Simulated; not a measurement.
# Settings compared: LiIn

Input:

```yaml
crystal:
  lattice:
    - [0.0, 3.434824, 3.434824]
    - [3.434824, 0.0, 3.434824]
    - [3.434824, 3.434824, 0.0]
  atoms:
    - { symbol: In, position: [0.0, 0.0, 0.0] }
    - { symbol: In, position: [0.25, 0.25, 0.25] }
    - { symbol: Li, position: [0.5, 0.5, 0.5] }
    - { symbol: Li, position: [0.75, 0.75, 0.75] }
  symmetry: { tolerance: 0.0003 }
kpoints:
  mp_grid: { grid: [5, 5, 5], shift: [0, 0, 0] }
magnetization:
  spin_polarized: false
scf:
  occupations: { method: fermi_dirac }
hamiltonian:
  pseudopotentials: { kind: paw }
  xc: pbe
basis:
  ecutwfc: 420
output:
  forces: true
  stress: true
  eigenvalues: true
```

The command:

```bash
dft run input.yaml --threads 1 --pin off --max-ram 2560MiB --backend cpu --events-out ev --progress --plain --runs-dir out
```

Origin of the cell: a database entry, scaled a little.

The smearing width isn't typed, so it takes its default of 0.1 eV.

Output of this run (shortened):

```
Pseudopotentials: kind: paw
Pseudopotential: In, paw, valence charge 13, recommended cutoff 420 eV (normal), In.paw
Pseudopotential: Li, paw, valence charge 3, recommended cutoff 420 eV (normal), Li.paw
Functional definition: PBE
  exchange = pbe_x(kappa = kappa, mu = beta*pi^2/3)
  correlation = pbe_c(beta = beta)
Crystal: 4 atoms, lattice volume = 81.048 Å³
Basis set: ecut = 420 eV, 1591 PW (Γ), exchange–correlation on 72×72×72 points (8 copies of the dense FFT grid, shifted against one another)
Bands: 20, of which v1, the nominal top of the filled ones, is band 16 counted from 1 (15 counted from 0)
Symmetry: 48 space group operations
Space group: Fd-3m (ITA 227), of the structure as read, at distance tolerance 1.3e-3 Å
k-points: 10 of 125
[… 4 lines left out …]
Initial density: superposition of atomic densities (neutral atoms: chi_scale 0, normalization atom), corrected by the library's trained network
Functional: x = pbe(κ = 0.804, μ = 0.219515), c = pbe(β = 0.066725)
SCF iter   1: F=—  HF=-11606.047952 eV  Δρ=1.10e-3  dr2=1.66e-3
SCF iter   2: F=—  HF=-11606.045759 eV  Δρ=8.57e-4  dr2=1.29e-3
SCF iter   3: F=—  HF=-11606.045643 eV  Δρ=4.78e-4  dr2=5.10e-4
SCF iter   4: F=—  HF=-11606.045532 eV  Δρ=2.04e-4  dr2=8.69e-5
SCF iter   5: F=—  HF=-11606.045521 eV  Δρ=5.50e-5  dr2=3.31e-6
SCF iter   6: F=—  HF=-11606.045520 eV  Δρ=1.67e-5  dr2=2.21e-7
SCF iter   7: F=-11606.045520 eV  HF=-11606.045520 eV  Δρ=1.95e-6  dr2=3.59e-9
SCF 1 converged in 7 iterations: F = -11606.045520 eV  dr2 = 3.59e-9
SCF converged after 7 iterations
Free energy (F): -11606.045520 eV
Harris-Foulkes:  -11606.045520 eV  (|F-HF|=1.06e-9)
Internal energy: -11605.994221 eV  (E = F + TS)
E sigma→0 (E₀):  -11606.019871 eV
Entropy (-TS):   -0.051299 eV (-12.825 meV/atom)
Fermi energy:    7.979929 eV
--- Per-component energies (eV) ---
  E_band       = -263.033285
  E_kinetic    = 529.834345
  E_local      = -2757.112040  (includes V_loc(G=0)·N_el)
  E_nonlocal   = 665.326057
  E_hartree    = 1078.245448
  E_xc         = -452.816400
  E_vxc        = -227.360308  (∫ρ·V_xc dr)
  E_paw        = -8350.317791  (= ΣΔE_a)
  E_vpaw       = -630.209569  (= ΣTr[D̂ρ^β])
  E_aug_tail   = 0.000062  (compensation charges beyond the density's cutoff)
  E_ewald      = -2319.153902
  E_smearing   = -0.051299  (= −TS)
  Σ components = -11606.045520   (vs F -11606.045520, Δ=0.00e0)
--- Forces (eV/Å), atoms counted from 1 ---
  atom   1  In    -0.000000    -0.000000     0.000000
  atom   2  In    -0.000000     0.000000     0.000000
  atom   3  Li     0.000000    -0.000000    -0.000000
  atom   4  Li     0.000000     0.000000    -0.000000
  max |Σ_I F_I| component: 2.02e-17 eV/Å
--- Stress (GPa, compression-positive) ---
        0.243224       0.000000      -0.000000
       -0.000000       0.243224      -0.000000
       -0.000000      -0.000000       0.243224
  P = ⅓ Tr σ = 0.2432 GPa (2.432 kbar)
```

The same input was run again with these changes:

1. `scf.occupations.method` fermi_dirac → tetrahedron
2. `basis.ecutwfc` 420 → "400 eV"; `scf.occupations.method` fermi_dirac → cold; `scf.occupations.width` default → 0.15
3. `basis.ecutrho_ratio` default → 8; `scf.mixing.preconditioner` default → kerker
4. `scf.max_iter` default → 2

| run | end | SCF iterations | P (GPa) | max force component (eV/Å) | gap on mesh (eV) | moment (μB) | ΔE(σ→0) (meV/atom) |
| --- | --- | --- | --- | --- | --- | --- | --- |
| base | converged | 7 | 0.24 | 0.000 | none | – | 0 |
| 1 | converged | 6 | -0.08 | 0.000 | none | – | -2.74 |
| 2 | converged | 5 | -0.07 | 0.000 | none | – | 0.74 |
| 3 | converged | 7 | 0.24 | 0.000 | none | – | 0.00 |
| 4 | SCF not converged | 2 | – | – | – | – | – |

Energies are compared only where functional, datasets, charge and starting cell are the same.

Caveats of the base run: the k mesh is coarse if the cell is a metal.

Run 1: forces and stress under tetrahedra may miss the slope of the energy.
Run 2: the cutoff lies below the datasets' advice.

The base run took 0.74 s on 1 thread of AMD EPYC 9R45 96-Core Processor (Zen 5), with other jobs on the host, peak memory 0.37 GiB, from the program's own first density.
